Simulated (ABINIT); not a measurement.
A run of ABINIT 10.8.3 (patched build) is set up as follows.

Contents of run.abi:

```
pp_dirpath "./"
pseudos "Te.upf, Cd.upf"

acell 3*1.0
rprim
     8.7556059837     0.0000000000     0.0000000000
    -4.3778029918     7.5825772073     0.0000000000
     0.0000000000     0.0000000000    14.3665147012
ntypat 2
znucl 52 48
natom 4
typat 1 1 2 2
xred
     0.6666666667     0.3333333333     0.8746354400
     0.3333333333     0.6666666667     0.3746354400
     0.6666666667     0.3333333333     0.5003645600
     0.3333333333     0.6666666667     0.0003645600

ecut 53.0

kptopt 1
ngkpt 5 5 3
nshiftk 1
shiftk 0.0 0.0 0.0

ixc 11

nband 44
occopt 3
tsmear 0.05 eV

nstep 100
tolvrs 1.0e-10

iomode 3
prtwf 0
prtden 0
prteig 0
prtebands 0
enunit 1
```

Potentials or basis: PseudoDojo NC SR PBE v0.4.1 standard.

Launch:

```sh
$ abinit run.abi > log 2>&1
```

(1) Estimate the largest force.

(2) Estimate the band gap on the k mesh.

(3) Predict the pressure.

Results:

(1) 0.005 eV/Å.

(2) 0.69 eV, direct.

(3) 1.0 GPa.

Caveat: spin-orbit coupling is left out, which moves the levels of the heavy elements.

The PBE single point behind this (4 atoms in its input) took 5.6 min of wall time on one thread of Intel Xeon 6975P-C (Granite Rapids). The host was shared with other jobs.
